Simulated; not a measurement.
## Calculated gradients around a point defect for WS2 with fluorine replacing S

Defect: fluorine replacing S, cell charge +1, 54 atoms; a supercell of WS2 (space group P6_3/mmc) built from a structure deposited in the COD (the entry's cell lengths or inner coordinates differ somewhat from later room-temperature determinations), with all atoms left at the host's positions.

```cif
data_W18S35F
_symmetry_space_group_name_H-M 'P3m1'
_symmetry_Int_Tables_number 156
_cell_length_a 9.5400
_cell_length_b 9.5400
_cell_length_c 12.5000
_cell_angle_alpha 90.000
_cell_angle_beta 90.000
_cell_angle_gamma 120.000
loop_
_atom_site_label
_atom_site_type_symbol
_atom_site_symmetry_multiplicity
_atom_site_Wyckoff_symbol
_atom_site_fract_x
_atom_site_fract_y
_atom_site_fract_z
W1 W 1 a 0.0000 0.0000 0.2500
W2 W 6 e 0.0000 0.3333 0.2500
W6 W 1 b 0.3333 0.6667 0.2500
W8 W 1 c 0.6667 0.3333 0.2500
W10 W 3 d 0.1111 0.8889 0.7500
W12 W 3 d 0.1111 0.5556 0.7500
W14 W 3 d 0.4444 0.2222 0.7500
F F 1 a 0.0000 0.0000 0.6250
S20 S 6 e 0.0000 0.3333 0.6250
S24 S 1 b 0.3333 0.6667 0.6250
S26 S 1 c 0.6667 0.3333 0.6250
S28 S 3 d 0.1111 0.8889 0.1250
S30 S 3 d 0.1111 0.5556 0.1250
S32 S 3 d 0.4444 0.2222 0.1250
S37 S 1 a 0.0000 0.0000 0.8750
S38 S 6 e 0.0000 0.3333 0.8750
S42 S 1 b 0.3333 0.6667 0.8750
S44 S 1 c 0.6667 0.3333 0.8750
S46 S 3 d 0.1111 0.8889 0.3750
S48 S 3 d 0.1111 0.5556 0.3750
S50 S 3 d 0.4444 0.2222 0.3750
```

One atom of each set is listed.

Level of theory: DFT, PBE, plane waves and PAW, scalar-relativistic, 420 eV cutoff, Γ-centred 3×3×2 k-points, Fermi–Dirac smearing 0.01 eV, cell charge +1.

C_Q = eQV_zz/h, which is 24.18 MHz for Q = 1 b and V_zz = 10²¹ V/m²; η = (V_xx − V_yy)/V_zz.

Moments used: Q(33S) = -69.40 mb. A dash for C_Q marks nuclei without such a moment.

The last gradient column comes from a run on the pure host: its own cell of 6 atoms at the same lattice, PBE, 12×12×3 k-points, atoms as given. Small differences can come from the two k-meshes.

**Question.** What gradients do the nuclei at and around the defect feel?

**Answer.** The run is not spin-polarised.

```tsv
site	atoms alike	distance (Å)	to the next image (Å)	V_zz (10²¹ V/m²)	η	C_Q (MHz)	V_zz (η) in the pure host
F	1	0.00	9.54	1.87	0.00	–	S -4.71 (0.00)
W10	3	2.41	8.15	32.2	0.75	–	-17.91 (0.00)
S37	1	3.12	9.38	-2.83	0.00	4.74	-4.71 (0.00)
S20	6	3.18	6.36	-4.32	0.24	7.25	-4.71 (0.00)
S46	3	3.62	8.59	-4.71	0.01	7.90	-4.71 (0.00)
W14	3	3.99	6.80	-19.20	0.04	–	-17.91 (0.00)
S38	6	4.46	7.09	-5.51	0.47	9.24	-4.71 (0.00)
W1	1	4.69	7.81	-17.76	0.00	–	-17.91 (0.00)
S50	3	4.82	7.32	-4.51	0.00	7.56	-4.71 (0.00)
W12	3	5.10	5.10	-17.83	0.17	–	-17.91 (0.00)
W6	1	7.23	7.23	-17.60	0.00	–	-17.91 (0.00)
S30	3	7.92	7.92	-4.57	0.00	7.67	-4.71 (0.00)
```

The nearest sites are listed, then the nearest (where missing) and the farthest of each element, and those where the tensor moves most: 12 of 21 sites, with |V_zz| up to 17.66 on the others.

Against the pure host, among the host's own atoms, the gradient tensor moves most on W10 at 2.41 Å, by 35.0 along its most changed direction (V_zz from -17.91 to 32.2, now along another axis); on S30, the farthest listed (7.92 Å), it moves by 0.14. On W10 the largest value lies along another axis than in the host, so the two V_zz can't be compared directly.

The impurity has 3 W at 2.41 Å.

The defect repeats with the cell of 54 atoms, so it feels its images. W12, W6 and S30 lie about as near to a second image as to the first, so V_zz and η there (zeros too) aren't those beside a lone defect. A uniform background compensates the cell's charge. Without spin–orbit coupling the gradients at and beside W can be off by some per cent, at some sites by far more. The neighbours have not yet relaxed around the defect (largest force 2.1 eV/Å), and relaxing can change the values around it severalfold.

Run times: of two timed runs behind this (inputs of 6 to 54 atoms), the shorter took 55 s of wall time and the longer 2.7 min, on 1 to 4 threads of Arm Neoverse N1 or Arm Neoverse V1. Launch command of the longer: `dft run input.yaml --threads 4 --pin off --max-ram 8192MiB --backend cpu --events-out ev --progress --plain --runs-dir out`. The machines were shared, and the program was a development build.
